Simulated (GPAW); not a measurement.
Runs of GPAW 26.7.0 on MnO. The structure is cubic, space group Fm-3m (No. 225). The conventional cell has a = 4.444 Å, b = 4.444 Å, c = 4.444 Å, α = 90.00°, β = 90.00°, γ = 90.00°. Around Mn (site symmetry m-3m) lie 6 O at 2.22 Å. Around O (site symmetry m-3m) lie 6 Mn at 2.22 Å. 

```tsv
level	potentials or basis	spin	U	fixed moment (μB)	gap on the mesh (eV)	pressure (GPa)	moment (μB)
r2SCAN+U	GPAW PAW data sets (gpaw-data 1.2.1), pw	collinear, ferromagnetic start	Mn d U = 6 eV	-	1.40	8.1	5.00
r2SCAN+U	GPAW PAW data sets (gpaw-data 1.2.1), pw	collinear, zero start	Mn d U = 5 eV	-	none	-25.9	0.00
r2SCAN+U	GPAW PAW data sets (gpaw-data 1.2.1), pw	collinear, ferromagnetic start	Mn d U = 5 eV	-	(b)	(a)	5.00
LDA+U	the program's PAW data sets (release 1.2.1) made for this functional, pw	collinear, ferromagnetic start	Mn d U = 5 eV	1.0	-	-38.3	1.00
LDA+U	the program's PAW data sets (release 1.2.1) made for this functional, pw	collinear, zero start	Mn d U = 7 eV	-	none	-34.2	0.00
```

Alike in all rows: task single point; cell as given; k mesh 7 × 7 × 7; cutoff (eV) 800; smearing gaussian 0.05 eV.

Question: Fill in the values left out.

Answer: (a) 7.5; (b) 1.20.

Caveats: the PAW data sets were made with another functional, which shifts forces and pressure a little (some runs); a cell with one magnetic atom can't hold antiferromagnetic order, which such compounds often take (some runs); an odd mesh through Γ misses points on the zone boundary, where band edges often lie (some runs); the run has no moments, though such compounds are often magnetic (some runs); a magnetic state may lie lower (some runs); the pressure on the cell as given is tens of GPa (some runs); the total moment is fixed, so each spin has its own Fermi level (some runs).

A gap of «none» marks a metal or a gap under the smearing width.

Wall time of the runs with 2 atoms in the input: LDA+U single point (2 runs), 22 to 23 s each; r2SCAN+U single point (3 runs), 70 to 94 s each. They ran on one thread of Intel Xeon Platinum 8375C (Ice Lake). The times give a sense of scale, and aren't a controlled comparison. The hosts were shared, so the times are rough.
